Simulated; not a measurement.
## MnRh: pressure against volume

MnRh, Pm-3m, a = 3.033 Å. The structure is a COD entry; whether it is the stable form wasn't checked. The program: PBE, PAW, 420 eV, Γ-centred 14×14×14 mesh on 2 atoms, Gaussian smearing 0.10 eV; collinear spin, largest moment 3.5 μB. Symmetry fixes shape and atoms, so the cell is only scaled; pressure is positive in compression.

| V (Å³/atom) | P (GPa) |
| --- | --- |
| 12.272 | 31.63 |
| 12.690 | 21.48 |
| 13.108 | 13.06 |
| 13.527 | 6.02 |
| 13.945 | -0.01 |
| 14.364 | ? |
| 14.782 | -9.25 |
| 15.340 | -13.70 |

Task: Take V0 = 13.945 Å³/atom, count pressures from its P0 = -0.01 GPa, fit the third-order Birch–Murnaghan form to the other rows, and predict the missing pressure.

Result: With the Eulerian strain f = ½[(V0/V)^(2/3) − 1] and y = (P − P0)/[3f(1 + 2f)^(5/2)], the form is the line y = B0 + 1.5 B0 (B0′ − 4) f. Rows (f, y): 0.04447, 191.7; 0.03244, 188.7; 0.02106, 186.6; 0.01025, 186.4; -0.01906, 178.1; -0.03079, 173.7. Means f = 0.009728, y = 184.20; Σ(Δf)² = 0.004322, ΣΔfΔy = 0.9922; the slope is their ratio. y = 182.0 + 229.6 f GPa, so B0 = 182.0 GPa and B0′ = 4 + 2 × (229.6)/(3 × 182.0) = 4.84. At V = 14.364, f = -0.00977, y = 179.76 and P = -5.03 GPa. The run gave -5.08 GPa, so the fit is 0.05 GPa too high, within the rms miss on the fitted rows (0.07 GPa).

Only parallel moments were tried here. The moments are parallel here; the real alloy orders antiferromagnetically, with another cell and stiffness.

Wall times with 2 atoms in the input, where recorded: PBE single point (7 runs), 9.5 to 12 s each; PBE cell relaxation, 43 s. They ran on one thread (processor not recorded). Each time covers all that its run computed. The program was a development build.
